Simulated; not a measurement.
# Compressing KScO2: a fit and a missing row

KScO2, R-3m, a = 3.213 Å, c = 18.314 Å. The structure is a Materials Project entry; whether it is the stable form wasn't checked. The program: r2SCAN, PAW, 500 eV, Γ-centred 9×9×9 mesh on 4 atoms, Gaussian smearing 0.02 eV; no spin polarisation. Shape and atoms are relaxed at each volume; pressure is positive in compression.

```
V (Å³/atom) P (GPa)
     12.828     7.73
     13.237        ?
     13.646     0.00
     14.056    -3.01
     14.465    -5.53
```

Task: Take V0 = 13.646 Å³/atom, fit the third-order Birch–Murnaghan form to the other rows, and predict the missing pressure.

Result: With the Eulerian strain f = ½[(V0/V)^(2/3) − 1] and y = P/[3f(1 + 2f)^(5/2)], the form is the line y = B0 + 1.5 B0 (B0′ − 4) f. Rows (f, y): 0.02104, 110.5; -0.00977, 107.9; -0.01906, 106.6. Means f = -0.002597, y = 108.33; Σ(Δf)² = 0.0008812, ΣΔfΔy = 0.08286; the slope is their ratio. y = 108.6 + 94.03 f GPa, so B0 = 108.6 GPa and B0′ = 4 + 2 × (94.03)/(3 × 108.6) = 4.58. At V = 13.237, f = 0.01025, y = 109.56 and P = 3.54 GPa. The run gave 3.54 GPa, the same to the digits shown.

Cost: 5 runs of about 5.5 core-minutes in all, on Arm Neoverse V1 (shared hosts).